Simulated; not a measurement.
**LaH₃O₃: do the settings matter for the field gradients?**

This input was run with an electronic-structure code:

```yaml
crystal:
  lattice:
    - [6.616844, 0.0, 0.0]
    - [0.0, 3.832232, 0.0]
    - [-3.264868, 0.0, 5.810183]
  atoms:
    - { symbol: La, position: [0.163589, 0.75, 0.830011] }
    - { symbol: La, position: [0.836411, 0.25, 0.169989] }
    - { symbol: H, position: [0.635467, 0.75, 0.351355] }
    - { symbol: H, position: [0.639906, 0.75, 0.801451] }
    - { symbol: H, position: [0.216055, 0.75, 0.356109] }
    - { symbol: H, position: [0.364533, 0.25, 0.648645] }
    - { symbol: H, position: [0.360094, 0.25, 0.198549] }
    - { symbol: H, position: [0.783945, 0.25, 0.643891] }
    - { symbol: O, position: [0.585828, 0.75, 0.187477] }
    - { symbol: O, position: [0.806731, 0.75, 0.901528] }
    - { symbol: O, position: [0.105201, 0.75, 0.412721] }
    - { symbol: O, position: [0.414172, 0.25, 0.812523] }
    - { symbol: O, position: [0.193269, 0.25, 0.098472] }
    - { symbol: O, position: [0.894799, 0.25, 0.587279] }
kpoints:
  mp_grid: { grid: [4, 6, 4] }
scf:
  occupations: { method: fermi_dirac, width: 0.02 }
hamiltonian:
  xc: pbesol
  pseudopotentials: { kind: paw }
output:
  forces: true
  stress: true
  populations: true
  efg:
    quadrupole_moments_barn: { La: 0.206, H: 0.00285783, O: -0.02558 }
    contact_densities: true
```

It converged. Of its output the block on the nuclei alone is shown, without the SCF iterations, energies, forces and stress (one atom of each set):

```
--- PAW observables at the nuclei: V_zz in 10²¹ V/m², potentials from the cell's mean, atoms counted from 1 ---
  atom   1  La V_zz =   -10.330845   η = 0.1196   by run symmetry: allowed   C_q = -51.4585 MHz
            electrostatic potential = -9872.007730 V   contact ρ = 2244023.074423 e/Å³
  atom   3  H  V_zz =    +4.309431   η = 0.0098   by run symmetry: allowed   C_q = +0.2978 MHz
            electrostatic potential = -40.101154 V   contact ρ = 2.984137 e/Å³
  atom   4  H  V_zz =    +4.395172   η = 0.0142   by run symmetry: allowed   C_q = +0.3037 MHz
            electrostatic potential = -40.111623 V   contact ρ = 2.994124 e/Å³
  atom   5  H  V_zz =    +4.265370   η = 0.0135   by run symmetry: allowed   C_q = +0.2947 MHz
            electrostatic potential = -40.069144 V   contact ρ = 2.970267 e/Å³
  atom   9  O  V_zz =   +11.865527   η = 0.0308   by run symmetry: allowed   C_q = -7.3391 MHz
            electrostatic potential = -622.122176 V   contact ρ = 2142.729429 e/Å³
  atom  10  O  V_zz =   +11.643578   η = 0.0406   by run symmetry: allowed   C_q = -7.2018 MHz
            electrostatic potential = -622.141748 V   contact ρ = 2142.558505 e/Å³
  atom  11  O  V_zz =   +11.871789   η = 0.0487   by run symmetry: allowed   C_q = -7.3430 MHz
            electrostatic potential = -622.098727 V   contact ρ = 2142.642578 e/Å³
```

(1) Can these gradients be trusted, and how do they compare with a run on standard settings?

Answers

(1) As results of these settings, within the limits told below. Against the standard input the change is `hamiltonian.xc`: pbe → pbesol. A site carries the number of its first atom; V_zz in 10²¹ V/m².

| site | atom | V_zz standard | η standard | V_zz here | η here |
| --- | --- | --- | --- | --- | --- |
| La | 1 | -10.37 | 0.12 | -10.33 | 0.12 |
| H3 | 3 | 4.27 | 0.01 | 4.31 | 0.01 |
| H4 | 4 | 4.35 | 0.01 | 4.40 | 0.01 |
| H5 | 5 | 4.22 | 0.01 | 4.27 | 0.01 |
| O9 | 9 | 12.47 | 0.03 | 11.87 | 0.03 |
| O10 | 10 | 12.23 | 0.04 | 11.64 | 0.04 |
| O11 | 11 | 12.47 | 0.05 | 11.87 | 0.05 |

The largest change of V_zz is on O9, from 12.47 to 11.87. In per cent, |V_zz| changes by 0 on La, +1 on H, -5 on O (all sites that start above 0.5). At these positions the changed run has forces up to 0.5 eV/Å, so its atoms aren't at their own equilibrium. Its pressure is -4 GPa, against 0 GPa in the reference run. SCF iterations: 8 and 8.

On the reference run: The largest force is 0.3 eV/Å, so the atoms aren't at the calculated equilibrium and relaxing them would move these values. Without spin–orbit coupling (the program notes it for La) the gradients can shift by some per cent, and by up to a factor of two, as the program warns.

Of two timed runs behind this (inputs of 14 atoms), the shorter took 26 s of wall time and the longer 28 s, on one thread of Arm Neoverse V1. Launch command: `dft run input.yaml --threads 1 --pin off --max-ram 2560MiB --backend cpu --events-out ev --progress --plain --runs-dir out`. The hosts were shared, so the times are rough. The program was a development build.
